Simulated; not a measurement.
Point defect: Ca on a Sn site in SnO$_{2}$

Computed with an electronic-structure code, DFT PBE, scalar-relativistic, plane waves, PAW. Run with 420 eV cutoff, 2×2×2 k-mesh, shifted by half a step, Gaussian smearing of 0.01 eV, collinear spin in charge -1 alone.

Host crystal, relaxed:

```yaml
crystal:
  lattice:
    - [4.82719, 0.00000, 0.00000]
    - [0.00000, 4.82719, 0.00000]
    - [0.00000, 0.00000, 3.23815]
  atoms:
    - { symbol: Sn, position: [0.50000, 0.50000, 0.50000] }
    - { symbol: Sn, position: [0.00000, 0.00000, 0.00000] }
    - { symbol: O, position: [0.19342, 0.80658, 0.50000] }
    - { symbol: O, position: [0.80658, 0.19342, 0.50000] }
    - { symbol: O, position: [0.30658, 0.30658, 0.00000] }
    - { symbol: O, position: [0.69342, 0.69342, 0.00000] }
```

Supercell of 48 atoms, rows in host cell vectors: 1 1 -2; -1 1 2; 1 -1 2. Atoms relax at the host's cell, keeping the symmetry that the supercell leaves at the site. The cell is small, so energies carry finite-size errors of tenths of an eV. The host's Kohn–Sham gap is 0.68 eV. Atoms are taken from and returned to the elements' standard states. Charged cells are corrected for image charges with the computed static dielectric tensor (mean 13.0) and aligned with the host's potential at far atoms (alignment terms reach 0.16 eV; the program doubts the alignment in some charges, where it is up to 0.16 eV). No band-filling term is added, and the Fermi level counts from the host's valence band top.

Defect: Ca on a Sn site set at (0.500, 0.500, 0.500) of the host cell. Before relaxation its nearest neighbours are 6 O at 2.09 Å.

```json
{"charge": "0", "E_f at the valence band top (eV)": "1.55", "over the neutral state (eV)": "0.00", "moment (μB)": "0.00", "largest move (Å)": "0.17", "atoms near the site": "2 O at 2.22 Å, 4 O at 2.26 Å"}
{"charge": "-1", "E_f at the valence band top (eV)": "1.45", "over the neutral state (eV)": "-0.10", "moment (μB)": "0.50", "largest move (Å)": "0.17", "atoms near the site": "2 O at 2.22 Å, 4 O at 2.25 Å"}
{"charge": "-2", "E_f at the valence band top (eV)": "1.76", "over the neutral state (eV)": "0.21", "moment (μB)": "0.00", "largest move (Å)": "0.16", "atoms near the site": "2 O at 2.22 Å, 4 O at 2.24 Å"}
```

Among the charges computed the stable one is -1 at the valence band top, changing to -2 at 0.31 eV. In charge 0 the extra carrier would gain by moving to a band edge of the host, so it isn't bound in the gap. In charge -1 the cell has partly filled bands: a level of the defect may be part filled, the carrier may sit in the host's bands, or levels may cross between the k points, so transitions that involve it are doubtful. Fractional moments come from partly filled bands of the small cell.

Timing: 7 of the runs behind this needed 4 s to 4.8 min of wall time each (median 39 s), on 1 to 4 threads of AMD EPYC 7R43 (Zen 3) or Intel Xeon 6975P-C (Granite Rapids), where recorded. Among them: PBE single point, 5.1 s on 4 threads; PBE relaxation (3 runs), 1.8 to 4.8 min each on 4 threads. Launch command of the longest: `dft run input.yaml --threads 4 --pin off --max-ram 6144MiB --backend cpu --events-out ev --progress --plain --runs-dir out`. This isn't a like-for-like benchmark. Some machines were shared, so the times are rough. The program was a development build.
